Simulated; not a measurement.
ZrB:

```
CELL_PARAMETERS angstrom
0.00000 2.32500 2.32500
2.32500 0.00000 2.32500
2.32500 2.32500 0.00000
ATOMIC_POSITIONS crystal
Zr 0.00000 0.00000 0.00000
B 0.50000 0.50000 0.50000
```

Base run:

| Property | Result |
| --- | --- |
| Program | unnamed code |
| Functional | PBEsol |
| Potentials or basis | all-electron PAW datasets made for the crystal |
| Cutoff | 260 eV (chosen from the basis error) |
| k mesh | 8 × 8 × 8 |
| Occupations | fermi-dirac, width 0.05 eV |
| Spin | no spin polarisation |

Its results: band gap on the k mesh none (metal or under the smearing width); pressure 29.6 GPa.

The run is repeated on the same cell with these changes: functional from PBEsol to HSE06; cutoff from 260 eV (chosen from the basis error) to 290 eV (chosen from the basis error). What comes out?

Band gap on the k mesh none (metal or under the smearing width); pressure 34.0 GPa.

Caveats: the k mesh is thin for a metal, which can move the energy by tens of meV per atom; the pressure on the cell as given is tens of GPa.

Wall time of the runs with 2 atoms in the input: PBEsol single point, 1.2 s; HSE06 single point, 2.4 min. They ran on 2 threads of Arm Neoverse V2. Each time covers all that its run computed. The hosts were shared with other jobs. The program was a development build.
